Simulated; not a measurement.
Relaxed sheet of SnS:

```yaml
crystal:
  lattice:
    - [4.05369, 0.00000, 0.00000]
    - [0.00000, 4.38145, 0.00000]
    - [0.00000, 0.00000, 31.86973]
  periodic: [true, true, false]
  atoms:
    - { symbol: Sn, position: [0.75000, 0.61740, 0.45377] }
    - { symbol: S, position: [0.25000, 0.01902, 0.46590] }
    - { symbol: S, position: [0.75000, 0.51902, 0.53410] }
    - { symbol: Sn, position: [0.25000, 0.11740, 0.54623] }
```

Level of theory: DFT PBE+D3(BJ), scalar-relativistic, plane waves, PAW. Cutoff 420 eV; k points 8×6×1 on the computed 4-atom cell (Γ-centred); Gaussian smearing, width 0.02 eV; no spin polarisation. The sheet is isolated along c (Coulomb cut-off).

Atoms relax at each strain; stress is positive in compression. Unstrained: gap 1.68 eV, thickness 2.947 Å.

Q: How does it respond to biaxial strain of -4, -2, +2, +4, +7 %?

A:
```
strain (%)  ΔE (meV/cell)  σxx (N/m)  σyy (N/m) gap thickness (Å)
        -4           39.6       1.50       0.45  1.25 eV          3.016
        -2           12.8       0.65       0.20  1.47 eV          2.962
        +2           23.8      -1.23      -0.92  1.78 eV          2.856
        +4           93.3      -2.23      -1.56  1.76 eV          2.793
        +7          249.0      -3.04      -1.88  1.71 eV          2.744
```

Wall times, where recorded: PBE+D3(BJ) relaxation (5 runs, 4 atoms), 77 s to 1.7 min each on 2 threads of Arm Neoverse V1; PBE+D3(BJ) cell relaxation (2 runs, 4 to 8 atoms), 1.7 to 1.9 min each on 2 threads of AMD EPYC 7R43 (Zen 3). The times give a sense of scale, and aren't a controlled comparison. The hosts were shared, and the program was a development build.
